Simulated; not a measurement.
# CdS (P3m1): further runs

Aim: see how the results for CdS move with the level of theory and the settings. Levels: PBE+D3(BJ), PBE+D4, PBEsol+D3(BJ). Tasks: relaxation of cell and atoms.

Program: an electronic-structure code. These are calculated values, not measurements. Logs are shortened: lines on timing, memory, paths and dates and some standing lists are left out, and cuts for length are marked.

**1. The structure**

The structure is trigonal, space group P3m1 (No. 156). The conventional cell has a = 4.261 Å, b = 4.261 Å, c = 5.804 Å, α = 90.00°, β = 90.00°, γ = 120.00°. Around Cd (site symmetry 3m) lie 3 S at 2.46 Å. S (site symmetry 3m) is surrounded by 3 Cd at 2.46 Å.

Measurements of this composition are mostly on another form, of space group No. 186.

**2. Relaxation of cell and atoms, PBE+D3(BJ)**

Input file input.yaml:

```yaml
crystal:
  lattice:
    - [4.2611695877, 0.0, 0.0]
    - [-2.1305847939, 3.6902811128, 0.0]
    - [0.0, 0.0, 5.80417294]
  atoms:
    - { symbol: Cd, position: [0.0, 0.0, 0.44269192] }
    - { symbol: S, position: [0.6666666667, 0.3333333333, 0.43430808] }
hamiltonian:
  xc: pbe
  pseudopotentials: { kind: paw }
  dispersion: d3bj
kpoints:
  mp_grid: { grid: [7, 7, 5] }
scf:
  occupations: { method: fermi_dirac, width: 0.05 }
output:
  forces: true
  stress: true
  eigenvalues: true
  write_density: true
  write_potential: true
  elf: true
  volumetric_format: npy
relax:
  f_tol: 0.01
  max_steps: 40
  cell: { stress_tol: 0.05 }
```

Potentials or basis: built-in PAW.

The run is started by

```sh
$ dft run input.yaml --threads 2 --pin off --max-ram 5632MiB --backend cpu --events-out ev --progress --plain --runs-dir out
```

Standard output:

```text
Warning: RAYON_NUM_THREADS=2 ignored (pool sized by the plan → 2); use --threads N
Engine: dft, aarch64-unknown-linux-gnu
Pseudopotentials: kind: paw
Pseudopotential: Cd, paw, valence charge 20, recommended cutoff 420 eV (normal), Cd.paw
Pseudopotential: S, paw, valence charge 6, recommended cutoff 420 eV (normal), S.paw
Functional definition: PBE
  parameter kappa = 0.804
  parameter beta = 0.06672455060314922
  exchange = pbe_x(kappa = kappa, mu = beta*pi^2/3)
  correlation = pbe_c(beta = beta)
Crystal: 2 atoms, lattice volume = 91.270 Å³
Basis set: ecut = 420 eV, 1765 PW (Γ), exchange–correlation on 60×60×80 points (8 copies of the dense FFT grid, shifted against one another)
Bands: 17, of which v1, the nominal top of the filled ones, is band 13 counted from 1 (12 counted from 0)
Symmetry: 6 space group operations
Space group: P3m1 (ITA 156), of the structure as read, at distance tolerance 4.5e-5 Å
k-points: 32 of 245 (time reversal used)
Non-local potential: Cd, projectors of the file, l = 0: 3, l = 1: 2, l = 2: 2, l = 3: 1
Non-local potential: S, projectors of the file, l = 0: 2, l = 1: 2, l = 2: 2
PAW form: soft (Blöchl's): semilocal exchange-correlation on the pseudo side does not see the compensation charge
PAW one-centre angular grid: Cd, 590 points (default); XC on 64 Gauss nodes
PAW one-centre angular grid: S, 110 points (default); XC on 64 Gauss nodes
Initial density: superposition of atomic densities (neutral atoms: chi_scale 0, normalization atom), corrected by the library's trained network
Initial wavefunctions: pseudopotential atomic-orbital guess
Functional: x = pbe(κ = 0.804, μ = 0.2195149727645171), c = pbe(β = 0.06672455060314922)
SCF iter   1: F=—  HF=-9157.640943 eV  |F-HF|=—  |Δ(HF+E_count)|=         —  Δρ=1.45e-3  dr2=2.72e-3  ethr=1.77e-3  ⟨swp⟩=5.7  Hψ=2775  notcnv=0
preconditioner: auto → Resta (q_TF=auto, 2.213 Å⁻¹)  ε∞=3.0  [insulator: Δε(μ)=1.438 eV  Ē_g=11.561 eV  σ=0.050 eV  W_gap=1.00  n_scr=22 (ndim 8)  ℏωp=16.5 eV  f_vac=0.433  D(μ)=0.00/eV (n_scr^D=0)  ε∞_Penn≈3.0]
SCF iter   2: F=—  HF=-9157.640989 eV  |F-HF|=—  |Δ(HF+E_count)|=   4.53e-5  Δρ=6.30e-4  dr2=4.71e-4  ethr=1.05e-5  ⟨swp⟩=2.0  Hψ=1058  notcnv=0
SCF iter   3: F=—  HF=-9157.640980 eV  |F-HF|=—  |Δ(HF+E_count)|=   8.79e-6  Δρ=2.26e-4  dr2=6.50e-5  ethr=1.81e-6  ⟨swp⟩=2.2  Hψ=670  notcnv=0
SCF iter   4: F=—  HF=-9157.640935 eV  |F-HF|=—  |Δ(HF+E_count)|=   4.46e-5  Δρ=7.24e-5  dr2=1.16e-5  ethr=2.50e-7  ⟨swp⟩=2.0  Hψ=795  notcnv=0
SCF iter   5: F=—  HF=-9157.640931 eV  |F-HF|=—  |Δ(HF+E_count)|=   4.01e-6  Δρ=2.46e-5  dr2=7.74e-7  ethr=4.46e-8  ⟨swp⟩=2.1  Hψ=769  notcnv=0
SCF iter   6: F=-9157.640931 eV  HF=-9157.640931 eV  |F-HF|=7.52e-9  |Δ(HF+E_count)|=   8.76e-8  Δρ=5.87e-6  dr2=5.53e-8  ethr=3.85e-10  ⟨swp⟩=7.3  Hψ=3602  notcnv=0
SCF 1 converged in 6 iterations: F = -9157.640931 eV  dr2 = 5.53e-8
relax step   1: F+E_penalty+E_count = -9157.64093115 eV  Δ(F+E_penalty+E_count) = +0.000e0 eV  max|allowed force component| = 5.270e-3 eV/Å  Δτ_max = 0.0000 Å  P = -0.804 GPa  Ω = 91.270 Å³  (6 SCF iters, dr2 threshold 1.00e-7 eV, accepted)
Crystal: 2 atoms, lattice volume = 89.064 Å³
Basis set: ecut = 420 eV, 1717 PW (Γ), exchange–correlation on 60×60×80 points (8 copies of the dense FFT grid, shifted against one another)
Initial density: handed on by an earlier stage of this run
Initial wavefunctions: those handed on with the density
iter 1 solved again at ethr=2.83e-6 eV; its pass at ethr=3.10e-3 eV (dr2=7.36e-4 eV) is discarded
SCF iter   1: F=—  HF=-9157.648430 eV  |F-HF|=—  |Δ(HF+E_count)|=         —  Δρ=6.58e-4  dr2=7.66e-4  ethr=2.83e-6  ⟨swp⟩=1.7  Hψ=3353  notcnv=0
preconditioner: auto → Resta (q_TF=auto, 2.222 Å⁻¹)  ε∞=3.1  [insulator: Δε(μ)=1.517 eV  Ē_g=11.646 eV  σ=0.050 eV  W_gap=1.00  n_scr=22 (ndim 8)  ℏωp=16.7 eV  f_vac=0.425  D(μ)=0.00/eV (n_scr^D=0)  ε∞_Penn≈3.1]
SCF iter   2: F=—  HF=-9157.648252 eV  |F-HF|=—  |Δ(HF+E_count)|=   1.79e-4  Δρ=2.61e-4  dr2=1.03e-4  ethr=2.83e-6  ⟨swp⟩=2.0  Hψ=636  notcnv=0
SCF iter   3: F=—  HF=-9157.648210 eV  |F-HF|=—  |Δ(HF+E_count)|=   4.12e-5  Δρ=1.16e-4  dr2=2.10e-5  ethr=3.96e-7  ⟨swp⟩=2.0  Hψ=579  notcnv=0
SCF iter   4: F=—  HF=-9157.648214 eV  |F-HF|=—  |Δ(HF+E_count)|=   4.07e-6  Δρ=3.78e-5  dr2=1.70e-6  ethr=8.09e-8  ⟨swp⟩=2.7  Hψ=791  notcnv=0
[... 149 lines left out ...]
SCF 14 converged in 9 iterations: F = -9157.764795 eV  dr2 = 2.99e-12
relax step  14: F+E_penalty+E_count = -9157.76479508 eV  Δ(F+E_penalty+E_count) = -3.942e-3 eV  max|allowed force component| = 3.407e-3 eV/Å  Δτ_max = 0.0194 Å  P = +0.019 GPa  Ω = 56.211 Å³  energy of the carried Pulay correction = +5.149e-3 eV  (9 SCF iters, accepted)
Crystal: 2 atoms, lattice volume = 56.318 Å³
iter 1 solved again at ethr=3.40e-8 eV; its pass at ethr=3.10e-3 eV (dr2=8.83e-6 eV) is discarded
SCF iter   1: F=—  HF=-9157.764821 eV  |F-HF|=—  |Δ(HF+E_count)|=         —  Δρ=6.78e-5  dr2=3.99e-6  ethr=3.40e-8  ⟨swp⟩=3.1  Hψ=3426  notcnv=0
preconditioner: auto → none  [insulator: Δε(μ)=0.937 eV  Ē_g=12.044 eV  σ=0.050 eV  W_gap=1.00  n_scr=8 (ndim 8)  ℏωp=21.0 eV  f_vac=0.137  D(μ)=0.00/eV (n_scr^D=0)  ε∞_Penn≈4.0]
SCF iter   2: F=—  HF=-9157.764805 eV  |F-HF|=—  |Δ(HF+E_count)|=   1.59e-5  Δρ=3.42e-5  dr2=6.85e-7  ethr=1.53e-8  ⟨swp⟩=2.3  Hψ=755  notcnv=0
SCF iter   3: F=—  HF=-9157.764805 eV  |F-HF|=—  |Δ(HF+E_count)|=   5.53e-8  Δρ=1.48e-5  dr2=1.46e-7  ethr=2.64e-9  ⟨swp⟩=2.0  Hψ=827  notcnv=0
SCF iter   4: F=-9157.764805 eV  HF=-9157.764805 eV  |F-HF|=3.04e-9  |Δ(HF+E_count)|=   3.51e-8  Δρ=3.09e-6  dr2=3.93e-9  ethr=4.83e-11  ⟨swp⟩=6.0  Hψ=3312  notcnv=0
SCF 15 converged in 4 iterations: F = -9157.764805 eV  dr2 = 3.93e-9
relax step  15: F+E_penalty+E_count = -9157.76480496 eV  Δ(F+E_penalty+E_count) = -9.872e-6 eV  max|allowed force component| = 2.382e-5 eV/Å  Δτ_max = 0.0002 Å  P = +0.002 GPa  Ω = 56.318 Å³  energy of the carried Pulay correction = +5.129e-3 eV  (4 SCF iters, dr2 threshold 1.26e-8 eV, accepted)
Basis set: ecut = 420 eV, 1117 PW (Γ), exchange–correlation on 60×60×54 points (8 copies of the dense FFT grid, shifted against one another)
Initial wavefunctions: pseudopotential atomic-orbital guess (no wavefunctions were taken with the density)
iter 1 solved again at ethr=2.79e-7 eV; its pass at ethr=3.10e-3 eV (dr2=7.25e-5 eV) is discarded
SCF iter   1: F=—  HF=-9157.762568 eV  |F-HF|=—  |Δ(HF+E_count)|=         —  Δρ=4.06e-4  dr2=1.36e-5  ethr=2.79e-7  ⟨swp⟩=3.0  Hψ=4165  notcnv=0
preconditioner: auto → none  [insulator: Δε(μ)=0.938 eV  Ē_g=12.044 eV  σ=0.050 eV  W_gap=1.00  n_scr=8 (ndim 8)  ℏωp=21.0 eV  f_vac=0.135  D(μ)=0.00/eV (n_scr^D=0)  ε∞_Penn≈4.0]
SCF iter   2: F=—  HF=-9157.762521 eV  |F-HF|=—  |Δ(HF+E_count)|=   4.69e-5  Δρ=1.86e-4  dr2=4.19e-6  ethr=5.25e-8  ⟨swp⟩=2.0  Hψ=859  notcnv=0
SCF iter   3: F=—  HF=-9157.762523 eV  |F-HF|=—  |Δ(HF+E_count)|=   1.86e-6  Δρ=6.73e-5  dr2=1.13e-6  ethr=1.61e-8  ⟨swp⟩=2.0  Hψ=786  notcnv=0
SCF iter   4: F=—  HF=-9157.762530 eV  |F-HF|=—  |Δ(HF+E_count)|=   7.22e-6  Δρ=1.16e-5  dr2=5.57e-8  ethr=4.34e-9  ⟨swp⟩=2.0  Hψ=928  notcnv=0
SCF iter   5: F=—  HF=-9157.762530 eV  |F-HF|=—  |Δ(HF+E_count)|=  9.50e-10  Δρ=4.55e-6  dr2=3.01e-9  ethr=2.14e-10  ⟨swp⟩=2.1  Hψ=688  notcnv=0
SCF iter   6: F=—  HF=-9157.762530 eV  |F-HF|=—  |Δ(HF+E_count)|=   4.08e-9  Δρ=5.38e-7  dr2=4.52e-11  ethr=1.16e-11  ⟨swp⟩=3.0  Hψ=1009  notcnv=0
SCF iter   7: F=-9157.762530 eV  HF=-9157.762530 eV  |F-HF|=0.00e0  |Δ(HF+E_count)|=  9.09e-11  Δρ=6.37e-8  dr2=2.04e-12  ethr=1.00e-12  ⟨swp⟩=5.2  Hψ=2193  notcnv=0
SCF 16 converged in 7 iterations: F = -9157.762530 eV  dr2 = 2.04e-12
relax step  16: F+E_penalty+E_count = -9157.76252996 eV  Δ(F+E_penalty+E_count) = +2.275e-3 eV  max|allowed force component| = 2.779e-4 eV/Å  Δτ_max = 0.0000 Å  P = -0.015 GPa  Ω = 56.318 Å³  stress off target by 1.63e-2 GPa  SCF on the basis re-selected at this cell (its energy is not comparable with the rows above)  (7 SCF iters)
basis re-selected at this cell: Δ(F+E_penalty+E_count) = +2.275e-3 eV, ΔP = -0.017 GPa vs the last step (what re-selecting the basis moved, of the pressure what is left beyond the Pulay correction that the steps carried, after the strain that the cell walked since its last selection, with what the two solves' SCF thresholds leave and, on support functions, any second-order correction that the steps lacked; it is no measure of the basis error at this ecutwfc). The dense FFT grid was sized anew with the basis: this SCF ran on 30×30×27 points, the steps before it on 30×30×40, so part of this shift can come from that change (see relax.cell in the input reference). This SCF's stress stands 1.63e-2 GPa from its target on what of the cell is left free (relax.cell.stress_tol is 5.00e-2 GPa) and its largest allowed force component is 2.78e-4 eV/Å (relax.f_tol is 1.00e-2 eV/Å): within both
SCF converged after 7 iterations
Free energy (F): -9157.762530 eV
Harris-Foulkes:  -9157.762530 eV  (|F-HF|=0.00e0)
Internal energy: -9157.762527 eV  (E = F + TS)
E sigma→0 (E₀):  -9157.762529 eV
Entropy (-TS):   -0.000003 eV (-0.001 meV/atom)
Fermi energy:    6.040682 eV
--- Per-component energies (eV) ---
  E_band       = -545.963284
  E_kinetic    = 611.099820
  E_local      = -4265.754377  (includes V_loc(G=0)·N_el)
  E_nonlocal   = 62.047132
  E_hartree    = 1950.063711
  E_xc         = -273.302721
  E_vxc        = -308.259682  (∫ρ·V_xc dr)
  E_paw        = -4683.679573  (= ΣΔE_a)
  E_vpaw       = -545.223670  (= ΣTr[D̂ρ^β])
  E_aug_tail   = 0.000016  (compensation charges beyond the density's cutoff)
  E_ewald      = -2557.703867
  E_disp       = -0.532669  (pairwise vdW)
  E_smearing   = -0.000003  (= −TS)
  E_closure    = -0.000000  (closes the sum)
  Σ components = -9157.762530   (vs F -9157.762530, Δ=0.00e0)
--- Forces (eV/Å), atoms counted from 1 ---
  atom   1  Cd    -0.00000000    -0.00000000    -0.00027835
  atom   2  S      0.00000000     0.00000000     0.00027750
  max |Σ_I F_I| component: 8.46e-7 eV/Å
--- Stress (GPa, compression-positive) ---
       -0.013757       0.000000      -0.000000
        0.000000      -0.013757      -0.000000
       -0.000000      -0.000000      -0.016339
  P = ⅓ Tr σ = -0.0146 GPa (-0.146 kbar)
--- Band table (eV; the first three rows and the last of 32) ---
  k-point 0: bands = ["-96.0668", "-57.2133", "-57.0976", "-57.0976", "-6.6103", "-2.4372", "-2.4372", "-2.1189", "-1.9467", "-1.9467", "4.8023", "5.2054", "5.2054", "6.4463", "11.3769", "12.0411", "12.0411"]
  k-point 1: bands = ["-96.0668", "-57.2136", "-57.0976", "-57.0976", "-6.5288", "-2.4338", "-2.4338", "-2.0236", "-1.9661", "-1.9661", "3.7703", "5.2737", "5.2737", "7.1417", "11.6074", "12.2978", "12.2978"]
  k-point 2: bands = ["-96.0668", "-57.2140", "-57.0976", "-57.0976", "-6.3901", "-2.4293", "-2.4293", "-1.9959", "-1.9959", "-1.8469", "2.6490", "5.3878", "5.3878", "8.1371", "10.6561", "12.7887", "12.7887"]
  k-point 31: bands = ["-96.0668", "-57.2140", "-57.0980", "-57.0979", "-6.0724", "-2.2589", "-2.0990", "-2.0675", "-1.9686", "-1.3636", "2.0061", "3.3424", "4.0697", "7.9294", "10.9721", "11.9507", "13.9837"]
--- Relaxed structure (15 steps of the walk, 14 accepted, 1 SCFs on fresh bases) ---
  F+E_penalty+E_count = -9157.76252996 eV   max|allowed force component| = 2.779e-4 eV/Å   (the final SCF, on the basis selected at the relaxed cell)
  cell:  # Å, volume = 56.3184 Å³
    - [4.106848423322961, 2.7821997819341293e-11, 1.0620384590566304e-16]
    - [-2.0534242116855754, 3.5566350640758415, 2.432281440161288e-17]
    - [1.446611020373093e-16, 1.2177569992845943e-16, 3.855692717071575]
  atoms:
    - { symbol: Cd, position: [-4.856290722618612e-17, -7.325876374215075e-18, 0.5265989710291334] }
    - { symbol: S, position: [0.6666666666666667, 0.33333333333333337, 0.35040102897086667] }
```

Run time: 42 s. Hardware: 2 threads of Arm Neoverse V2, shared host; peak memory 0.39 GiB.

What came out:

- Free energy: -9157.7625 eV
- Relaxed volume: 28.16 Å³/atom
- Relaxed cell: a = 4.107 Å, b = 4.107 Å, c = 3.856 Å, α = 90.00°, β = 90.00°, γ = 120.00°
- Space group after relaxing (to 0.05 Å): P3m1 (No. 156)
- Energy gained by relaxing: 60.8 meV/atom
- Ionic steps: 15
- Pressure after relaxing: 0.0 GPa
- Band gap on the k mesh: 0.94 eV, indirect (least direct gap 1.24 eV)

The path:
| step | energy change (eV) | largest force (eV/Å) | volume (Å³) |
| --- | --- | --- | --- |
| 1 | 0.0000 | 0.0053 | 91.27 |
| 2 | -0.0073 | 0.0001 | 89.06 |
| 3 | -0.0124 | 0.0040 | 86.39 |
| 4 | -0.0248 | 0.0087 | 81.45 |
| 5 | -0.0401 | 0.0127 | 76.90 |
| 6 | -0.0577 | 0.0170 | 72.51 |
| 7 | -0.0778 | 0.0183 | 68.75 |
| 8 | -0.0898 | 0.0259 | 64.56 |
| 9 | -0.0906 | 0.0368 | 62.21 |
| 10 | -0.0990 | 0.0653 | 63.22 |
| 11 | -0.1158 | 0.0473 | 60.82 |
| 12 | -0.1199 | 0.0968 | 57.39 |
| 13 | -0.1239 | 0.0034 | 56.21 |
| 14 | -0.1239 | 0.0000 | 56.32 |
| 15 | -0.1216 | 0.0003 | 56.32 |

Final structure:
```xyz
2
Lattice="4.1068 0.0000 0.0000 -2.0534 3.5566 0.0000 0.0000 0.0000 3.8557" Properties=species:S:1:pos:R:3 pbc="T T T"
Cd    0.0000    0.0000    2.0304
S     2.0534    1.1855    1.3510
```

Caveat: the volume moved by over 15 %; odd divisions of the mesh miss points on the zone boundary, where band edges often lie, so the gap on the mesh can be too wide; the plane-wave basis is chosen anew once the cell has moved, so the energies of steps on either side of that aren't comparable. A k mesh can miss the band edges.

**3. Relaxation of cell and atoms, PBE+D4**

Edit input.yaml of step 2 so:

```diff
@@ -11,3 +11,3 @@
   pseudopotentials: { kind: paw }
-  dispersion: d3bj
+  dispersion: d4
 kpoints:
```

Potentials or basis: built-in PAW.

The run is started by

```sh
$ dft run input.yaml --threads 2 --pin off --max-ram 5632MiB --backend cpu --events-out ev --progress --plain --runs-dir out
```

It took 43 s on 2 threads of Arm Neoverse V2, shared host; peak memory 0.39 GiB.

Results (log left out):

- Free energy: -9157.7780 eV
- Relaxed volume: 28.10 Å³/atom
- Relaxed cell: a = 4.106 Å, b = 4.106 Å, c = 3.850 Å, α = 90.00°, β = 90.00°, γ = 120.00°
- Space group after relaxing (to 0.05 Å): P3m1 (No. 156)
- Energy gained by relaxing: 61.2 meV/atom
- Ionic steps: 15
- Pressure after relaxing: 0.0 GPa
- Largest force after relaxing: 0.003 eV/Å
- Band gap on the k mesh: 0.93 eV, indirect (least direct gap 1.24 eV)

Forces on the atoms (eV/Å):
```
Cd   0.000  0.000  0.003
S    0.000  0.000 -0.003
```

Step by step:
```tsv
step	energy change (eV)	largest force (eV/Å)	volume (Å³)
1	0.0000	0.0054	91.27
2	-0.0072	0.0001	89.10
3	-0.0112	0.0036	86.85
4	-0.0224	0.0088	81.79
5	-0.0365	0.0132	77.19
6	-0.0537	0.0176	72.81
7	-0.0745	0.0186	69.11
8	-0.0881	0.0261	64.88
9	-0.0953	0.0616	62.84
10	-0.1051	0.0699	61.46
11	-0.1088	0.0661	61.36
12	-0.1198	0.0604	59.12
13	-0.1239	0.0155	57.25
14	-0.1246	0.0036	56.20
15	-0.1223	0.0034	56.20
```

Final structure:
```
Cd S
1.0
     4.10559    0.00000    0.00000
    -2.05279    3.55554    0.00000
     0.00000    0.00000    3.85016
Cd S
1 1
Direct
  0.00000 0.00000 0.52690
  0.66667 0.33333 0.35010
```

Levels at points of the mesh, in eV from the valence-band top:
| k point | band 9 | band 10 | band 11 | band 12 | band 13 | band 14 | band 15 | band 16 | band 17 |
| --- | --- | --- | --- | --- | --- | --- | --- | --- | --- |
| (0.00, 0.00, 0.00) | -7.46 | -7.46 | -0.71 | -0.31 | -0.31 | 0.93 | 5.87 | 6.53 | 6.53 |

Caveat: the volume moved by over 15 %; odd divisions of the mesh miss points on the zone boundary, where band edges often lie, so the gap on the mesh can be too wide; the plane-wave basis is chosen anew once the cell has moved, so the energies of steps on either side of that aren't comparable. A k mesh can miss the band edges.

**4. Relaxation of cell and atoms, PBEsol+D3(BJ)**

Edit input.yaml of step 3 so:

```diff
@@ -9,5 +9,5 @@
 hamiltonian:
-  xc: pbe
+  xc: pbesol
   pseudopotentials: { kind: paw }
-  dispersion: d4
+  dispersion: d3bj
 kpoints:
@@ -20,6 +20,2 @@
   eigenvalues: true
-  write_density: true
-  write_potential: true
-  elf: true
-  volumetric_format: npy
 relax:
```

The run is started by

```sh
$ dft run input.yaml --threads 2 --pin off --max-ram 5632MiB --backend cpu --events-out ev --progress --plain --runs-dir out
```

It took 62 s on 2 threads of Arm Neoverse V2, shared host; peak memory 0.39 GiB.

It converged, with:

- Free energy: -9070.2985 eV
- Relaxed volume: 19.62 Å³/atom
- Relaxed cell: a = 3.667 Å, b = 3.667 Å, c = 3.370 Å, α = 90.00°, β = 90.00°, γ = 120.00°
- Space group after relaxing (to 0.05 Å): P-6m2 (No. 187)
- Energy gained by relaxing: 225.1 meV/atom
- Ionic steps: 24
- Pressure after relaxing: 0.0 GPa
- Band gap on the k mesh: none (metal or under the smearing width)

Step by step:
| step | energy change (eV) | largest force (eV/Å) | volume (Å³) |
| --- | --- | --- | --- |
| 1 | 0.0000 | 0.0170 | 91.27 |
| 2 | -0.0386 | 0.0032 | 86.63 |
| 3 | -0.0470 | 0.0020 | 83.71 |
| 4 | -0.0665 | 0.0050 | 79.09 |
| 5 | -0.0885 | 0.0083 | 74.57 |
| 6 | -0.1137 | 0.0112 | 70.25 |
| 7 | -0.1401 | 0.0117 | 66.56 |
| 8 | -0.1612 | 0.0170 | 62.40 |
| 9 | -0.1667 | 0.0290 | 58.03 |
| 10 | -0.1714 | 0.0577 | 58.89 |
| 11 | -0.1865 | 0.0163 | 59.41 |
| 12 | -0.1926 | 0.1434 | 56.27 |
| 13 | -0.2052 | 0.0825 | 50.97 |
| 14 | -0.2199 | 0.0386 | 50.56 |
| 15 | -0.2300 | 0.0930 | 48.47 |
| 16 | -0.2605 | 0.2098 | 45.61 |
| 17 | -0.3354 | 0.3654 | 42.27 |
| 18 | -0.4188 | 0.2880 | 39.86 |
| 19 | -0.4398 | 0.0599 | 39.37 |
| 20 | -0.4403 | 0.0832 | 38.09 |
| 21 | -0.4426 | 0.1147 | 39.93 |
| 22 | -0.4522 | 0.0104 | 39.24 |
| 23 | -0.4523 | 0.0008 | 39.25 |
| 24 | -0.4502 | 0.0008 | 39.25 |

Final structure:
```cif
data_structure
_symmetry_space_group_name_H-M 'P 1'
_symmetry_Int_Tables_number 1
_cell_length_a 3.6671
_cell_length_b 3.6671
_cell_length_c 3.3702
_cell_angle_alpha 90.000
_cell_angle_beta 90.000
_cell_angle_gamma 120.000
_cell_volume 39.25
loop_
_atom_site_label
_atom_site_type_symbol
_atom_site_fract_x
_atom_site_fract_y
_atom_site_fract_z
_atom_site_occupancy
Cd1 Cd 0.00000 0.00000 0.68843 1
S1 S 0.66667 0.33333 0.18857 1
```

Levels at points of the mesh, in eV from the Fermi level:
| k point | band 11 | band 12 | band 13 | band 14 | band 15 | band 16 |
| --- | --- | --- | --- | --- | --- | --- |
| (0.00, 0.00, 0.00) | -1.59 | -0.91 | -0.91 | -0.14 | 6.34 | 6.41 |

Caveat: the volume moved by over 15 %; the plane-wave basis is chosen anew once the cell has moved, so the energies of steps on either side of that aren't comparable; pairwise dispersion overbinds metals, which lowers pressure and volume; the PAW data sets come from PBE, with cores solved anew for the run's functional, which leaves a small shift of forces and pressure.

**5. Overview**

| level | gap on the mesh (eV) | pressure (GPa) | relaxed volume (Å³/atom) |
| --- | --- | --- | --- |
| PBE+D3(BJ) | 0.94 | 0.0 | 28.16 |
| PBE+D4 | 0.93 | 0.0 | 28.10 |
| PBEsol+D3(BJ) | none | 0.0 | 19.62 |

Alike in all rows: task relaxation of cell and atoms; potentials or basis built-in PAW; no spin polarisation; cell relaxed; k mesh 7 × 7 × 5; cutoff (eV) 420; smearing fermi-dirac 0.05 eV.

Caveats: the volume moved by over 15 %; the plane-wave basis is chosen anew once the cell has moved, so the energies of steps on either side of that aren't comparable; odd divisions of the mesh miss points on the zone boundary, where band edges often lie, so the gap on the mesh can be too wide (some runs); pairwise dispersion overbinds metals, which lowers pressure and volume (some runs); the PAW data sets come from PBE, with cores solved anew for the run's functional, which leaves a small shift of forces and pressure (some runs).

Total energies depend on the potentials used, so only differences within one code and one set of settings carry meaning.
